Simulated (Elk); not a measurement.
## MnSb (Fm-3m): Fourier components of the computed spin density

```
Mn Sb
1.0
     0.00000    2.79502    2.79502
     2.79502    0.00000    2.79502
     2.79502    2.79502    0.00000
Mn Sb
1 1
Direct
  0.00000 0.00000 0.00000
  0.50000 0.50000 0.50000
```

The geometry is a structure from the Materials Project, held fixed and not relaxed.

Functional, mesh and filling: LDA, 10×10×10 k mesh, Fermi–Dirac smearing of 0.08 eV. Elk is version 11.2.3 with local patches, all-electron APW+lo. Site moments are integrated in spheres about the atoms. Seed fields start moments on Mn1↑.

Site moments (μB): Mn1 3.63, Sb2 -0.09. Cell moment 3.72 μB.

F_M is the Fourier component of the spin density over the cell (no orbital part, no thermal factor), F_c that of the electron density; indices refer to the reciprocal vectors of the cell shown.

```csv
h k l,equivalent reflections,sin θ/λ (1/Å),size of F_M (μB/cell),size of F_c (e/cell)
0 0 0,1,0.000,3.716,76.00
1 1 1,8,0.155,2.917,23.12
0 -1 -1,6,0.179,2.580,62.01
1 2 1,12,0.253,1.862,55.05
0 -1 -2,24,0.297,1.451,19.72
-2 0 0,8,0.310,1.410,50.33
2 2 0,6,0.358,1.030,46.85
-3 -1 -1,24,0.390,0.905,17.91
-1 1 2,24,0.400,0.831,43.77
2 3 3,24,0.438,0.677,41.26
3 1 3,24,0.465,0.529,16.54
0 0 3,8,0.465,0.602,16.56
0 -2 2,12,0.506,0.436,37.33
-4 -1 -2,48,0.529,0.370,15.47
-1 3 0,24,0.537,0.365,35.76
3 3 0,6,0.537,?,35.78
-4 -1 -3,24,0.566,0.237,34.41
4 1 0,24,0.587,?,14.61
4 2 0,24,0.593,0.202,33.21
4 0 0,8,0.620,0.209,32.16
0 3 4,24,0.639,0.100,13.87
-3 2 0,24,0.639,0.166,13.88
3 5 2,24,0.645,?,31.23
-1 -5 -2,48,0.669,0.117,30.39
1 0 -4,24,0.687,0.121,13.28
4 -1 2,48,0.687,0.072,13.27
0 -4 -4,6,0.716,0.001,28.98
-2 -2 3,24,0.732,0.051,12.75
-5 -4 -5,24,0.738,0.069,28.36
4 -1 3,24,0.738,0.002,28.36
3 0 -3,12,0.759,0.039,27.80
3 0 5,24,0.759,0.002,27.80
-2 4 1,48,0.775,0.026,12.30
-5 -5 -5,8,0.775,0.055,12.31
2 -4 0,24,0.780,0.033,27.29
-2 2 -4,24,0.800,0.008,26.81
```

**Question.** Fill in "size of F_M (μB/cell)" for the row "3 3 0".

**Answer.** 0.278.

**Question.** Fill in "size of F_M (μB/cell)" for the row "3 5 2".

**Answer.** 0.137.

**Question.** Fill in "size of F_M (μB/cell)" for the row "4 1 0".

**Answer.** 0.262.

**Question.** One atom carries nearly all of the moment. What form factor |F_M|/|F_M(000)| does (-2 0 0) give?

**Answer.** 0.38 at sin θ/λ = 0.310 1/Å.

Elk makes no search for lower states. Spin–orbit coupling is left out although heavy atoms are present. None of this fixes the real material's magnetic order: only patterns that fit the cell were computed, at zero temperature, with a functional that can overstate moments.

Cost: the Elk run behind this (2 atoms in its input) needed 37 s of wall time on 2 threads of Arm Neoverse V1. The command was `OMP_NUM_THREADS=2 elk`. The host was shared with other jobs, which can slow a run.
